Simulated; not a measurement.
A plane-wave DFT run (scalar-relativistic PAW potentials unless the input names others): input and command.

```yaml
crystal:
  lattice:
    - [2.5698456638, 1.4837010858, 4.5904162827]
    - [-2.5698456638, 1.4837010858, 4.5904162827]
    - [0.0, -2.9674021716, 4.5904162827]
  atoms:
    - { symbol: Li, position: [0.7113217426, 0.7119545084, 0.7132242334] }
    - { symbol: Li, position: [0.2132744401, 0.2114767344, 0.2117493098] }
    - { symbol: Ta, position: [0.9953185091, 0.9950627944, 0.9955484948] }
    - { symbol: Ta, position: [0.4954548544, 0.4950294343, 0.4954455097] }
    - { symbol: O, position: [0.6351055493, 0.8766160401, 0.2682785704] }
    - { symbol: O, position: [0.875353407, 0.2727636958, 0.6245663785] }
    - { symbol: O, position: [0.2675703533, 0.6302260581, 0.8802896649] }
    - { symbol: O, position: [0.1238758004, 0.772221755, 0.3765487431] }
    - { symbol: O, position: [0.3803061307, 0.1329736837, 0.7666055592] }
    - { symbol: O, position: [0.7697853052, 0.3754042382, 0.1330485017] }
basis:
  ecutwfc: 420
kpoints:
  mp_grid: { grid: [8, 8, 8] }
hamiltonian:
  xc: pbesol
scf:
  occupations: { method: gaussian, width: 0.05 }
output:
  forces: true
  eigenvalues: true
  stress: true
```

```bash
dft run input.yaml --threads 2 --pin off --max-ram 5120MiB --backend cpu --events-out ev --progress --plain --runs-dir out
```

Abridged log:
```
Pseudopotentials: kind: paw
Pseudopotential: Li, paw, valence charge 3, recommended cutoff 420 eV (normal)
Pseudopotential: Ta, paw, valence charge 13, recommended cutoff 420 eV (normal)
Pseudopotential: O, paw, valence charge 6, recommended cutoff 420 eV (normal)
Functional definition: PBEsol
Crystal: 10 atoms, lattice volume = 105.016 Å³
Basis set: ecut = 420 eV, 2079 PW (Γ), exchange–correlation on 80×80×80 points (8 copies of the dense FFT grid, shifted against one another)
Bands: 44, of which v1, the nominal top of the filled ones, is band 34 counted from 1 (33 counted from 0)
Symmetry: 1 space group operations
Space group: P1 (ITA 1), of the structure as read, at distance tolerance 4.7e-5 Å
k-points: 260 of 512 (time reversal used)
Initial density: superposition of atomic densities (neutral atoms: chi_scale 0, normalization atom), corrected by the library's trained network
Initial wavefunctions: pseudopotential atomic-orbital guess
Functional: x = pbesol(κ = 0.804, μ = 0.12345679), c = pbesol(β = 0.046)
SCF iter   1: F=—  HF=-23396.376281 eV  |F-HF|=—  |Δ(HF+E_count)|=         —  Δρ=1.80e-2  dr2=2.95e-1  ethr=1.77e-3  ⟨swp⟩=6.1  Hψ=48615  notcnv=0  defer=46
SCF iter   2: F=—  HF=-23396.308845 eV  |F-HF|=—  |Δ(HF+E_count)|=   6.74e-2  Δρ=4.31e-3  dr2=1.28e-2  ethr=4.34e-4  ⟨swp⟩=2.0  Hψ=19768  notcnv=0  defer=1002
SCF iter   3: F=—  HF=-23396.306080 eV  |F-HF|=—  |Δ(HF+E_count)|=   2.77e-3  Δρ=1.25e-3  dr2=9.73e-4  ethr=1.88e-5  ⟨swp⟩=2.0  Hψ=17147  notcnv=0  defer=742
automatic band count: iteration 3 solves 43 bands in place of 44: the levels show a gap, and the empty bands left out lie too high to hold charge; the band table lists the bands solved (type scf.n_extra_bands for more)
SCF iter   4: F=—  HF=-23396.306180 eV  |F-HF|=—  |Δ(HF+E_count)|=   9.95e-5  Δρ=2.10e-4  dr2=4.64e-5  ethr=1.43e-6  ⟨swp⟩=2.4  Hψ=18317  notcnv=0  defer=742
SCF iter   5: F=—  HF=-23396.306187 eV  |F-HF|=—  |Δ(HF+E_count)|=   7.72e-6  Δρ=8.08e-5  dr2=6.30e-6  ethr=6.82e-8  ⟨swp⟩=2.0  Hψ=16530  notcnv=0  defer=742
SCF iter   6: F=—  HF=-23396.306187 eV  |F-HF|=—  |Δ(HF+E_count)|=   1.60e-7  Δρ=4.16e-5  dr2=1.62e-6  ethr=9.26e-9  ⟨swp⟩=2.0  Hψ=16614  notcnv=0  defer=742
SCF iter   7: F=—  HF=-23396.306187 eV  |F-HF|=—  |Δ(HF+E_count)|=   1.32e-7  Δρ=1.18e-5  dr2=1.59e-7  ethr=2.38e-9  ⟨swp⟩=2.0  Hψ=14905  notcnv=0  defer=742
SCF iter   8: F=-23396.306187 eV  HF=-23396.306187 eV  |F-HF|=1.86e-9  |Δ(HF+E_count)|=   1.07e-7  Δρ=2.48e-6  dr2=7.74e-9  ethr=1.47e-10  ⟨swp⟩=9.9  Hψ=43249  notcnv=0
SCF 1 converged in 8 iterations: F = -23396.306187 eV  dr2 = 7.74e-9
SCF converged after 8 iterations
Free energy (F): -23396.306187 eV
Harris-Foulkes:  -23396.306187 eV  (|F-HF|=1.86e-9)
Internal energy: -23396.306187 eV  (E = F + TS)
E sigma→0 (E₀):  -23396.306187 eV
Fermi energy:    9.547794 eV
--- Forces (eV/Å), atoms counted from 1 ---
  atom   1  Li     0.01247028     0.03778276    -0.00027255
  atom   2  Li    -0.04030537    -0.01354352    -0.00029909
  atom   3  Ta    -0.13199423     0.22169508     0.02460156
  atom   4  Ta    -0.22836933     0.14888064     0.02445887
  atom   5  O     -0.30880683    -0.20877001    -0.28589888
  atom   6  O      0.25437342    -0.32054764     0.36909911
  atom   7  O      0.12192282     0.21311880    -0.10737722
  atom   8  O      0.41615947     0.04444301     0.37157561
  atom   9  O      0.01919130    -0.35972136    -0.27378716
  atom  10  O     -0.11464324     0.23666223    -0.12208735
--- Stress (GPa, compression-positive) ---
       -0.046203       0.208513      -0.898839
        0.208513       0.450563       0.939910
       -0.898839       0.939909       0.216862
  P = ⅓ Tr σ = 0.2071 GPa (2.071 kbar)
```

Apart from outputs and empty bands, the input differs from a reference run on usual settings in kpoints.mp_grid.grid: [6, 6, 6] → [8, 8, 8]. The reference, at the same geometry (not necessarily relaxed), gave pressure 0.21 GPa, largest force 0.560 eV/Å, gap on the mesh 3.79 eV. This run converged in 8 SCF iterations (reference: 8) with an energy at zero smearing within 0.01 meV/atom of the reference's, pressure 0.21 GPa, largest force 0.560 eV/Å, gap on the mesh 3.80 eV.

It took 48 s on 2 threads of Arm Neoverse V2, on a shared host, peak memory 1 GiB.